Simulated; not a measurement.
Input of a run:

input.yaml

```yaml
crystal:
  lattice:
    - [2.98806613, 0.0, 0.0]
    - [0.0, 2.98806613, 0.0]
    - [0.0, 0.0, 2.98806613]
  atoms:
    - { symbol: Ni, position: [0.0, 0.0, 0.0], spin: 1.0 }
    - { symbol: Ti, position: [0.5, 0.5, 0.5], spin: 1.0 }
hamiltonian:
  xc: pbe
  pseudopotentials: { kind: paw }
magnetization:
  spin_polarized: true
kpoints:
  mp_grid: { grid: [9, 9, 9] }
scf:
  occupations: { method: gaussian, width: 0.025 }
output:
  forces: true
  stress: true
  eigenvalues: true
  write_density: true
  write_potential: true
  elf: true
  volumetric_format: npy
```

Potentials or basis: built-in PAW.

Launch:

```console
$ dft run input.yaml --threads 2 --pin off --max-ram 5632MiB --backend cpu --events-out ev --progress --plain --runs-dir out
```

Question: Predict the band gap on the k mesh.

Answer: None (metal or under the smearing width).

Question: Predict the pressure.

Answer: 3.9 GPa.

Question: What does it give for the site moments?

Answer: Ni +0.15; Ti +0.14 μB.

Time and hardware: a run of the PBE single point behind this (2 atoms in its input) took 3.2 s of wall time on 2 threads of Intel Xeon Platinum 8259CL (Skylake/Cascade Lake), with a peak memory of 0.4 GiB. The host was shared, so the time is rough. The program was a development build.
